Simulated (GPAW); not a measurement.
Runs of GPAW 26.7.0 on Mg. The structure is hexagonal, space group P6_3/mmc (No. 194). The conventional cell has a = 3.209 Å, b = 3.209 Å, c = 5.210 Å, α = 90.00°, β = 90.00°, γ = 120.00°. Around Mg (site symmetry -6m2) lie 12 Mg at 3.20 to 3.21 Å. 

| task | level | potentials or basis | cell | eigensolver | optimizer | fmax | max steps | convergence | gap on the mesh (eV) | pressure (GPa) |
| --- | --- | --- | --- | --- | --- | --- | --- | --- | --- | --- |
| single point | SCAN | GPAW PAW data sets (gpaw-data 1.2.1), pw | as given | - | - | - | - | - | none | (a) |
| single point | vdW-DF2 | GPAW PAW data sets (gpaw-data 1.2.1), pw | as given | - | - | - | - | - | none | - |
| single point | BLYP | PAW data sets generated in the run's folder for this functional, pw | as given | davidson | - | - | - | - | none | 0.4 |
| relaxation of cell and atoms | RPBE+D4 | the program's PAW data sets (release 1.2.1) made for this functional, pw | relaxed | - | BFGS | 0.01 eV/Å | 60 | density=1e-05 forces=0.0001 | none | 0.0 |
| single point | r2SCAN | GPAW PAW data sets (gpaw-data 1.2.1), pw | as given | - | - | - | - | - | none | (b) |
| single point | revPBE | the program's PAW data sets (release 1.2.1) made for this functional, pw | as given | - | - | - | - | - | none | 0.5 |
| single point | vdW-DF-cx | GPAW PAW data sets (gpaw-data 1.2.1), pw | as given | - | - | - | - | - | none | - |
| single point | optB88-vdW | GPAW PAW data sets (gpaw-data 1.2.1), pw | as given | - | - | - | - | - | none | - |
| single point | LDA | the program's PAW data sets (release 1.2.1) made for this functional, pw | as given | - | - | - | - | - | none | -2.4 |

Alike in all rows: no spin polarisation; k mesh 10 × 10 × 5; cutoff (eV) 800; smearing fermi-dirac 0.05 eV.

Estimate the missing entries.

(a) -0.8; (b) -0.9.

Caveats: the PAW data sets were made with another functional, which shifts forces and pressure a little (some runs); the real-space grid changes only in steps as the cell moves (some runs); pairwise dispersion overbinds metals, which lowers pressure and volume (some runs).

A gap of «none» marks a metal or a gap under the smearing width.

Runs at the PBE level aren't shown here.

Run times: 9 timed runs behind this (inputs of 2 atoms) took 31 s to 16 min of wall time each (median 33 s), on one thread of Arm Neoverse V2 or Intel Xeon Platinum 8259CL (Skylake/Cascade Lake). Of these: revPBE single point, 31 s; LDA single point, 31 s; BLYP single point, 32 s; vdW-DF2 single point, 33 s; r2SCAN single point, 2.6 min; RPBE+D4 cell relaxation, 16 min. This isn't a like-for-like benchmark. The hosts were shared with other jobs, which can slow a run.
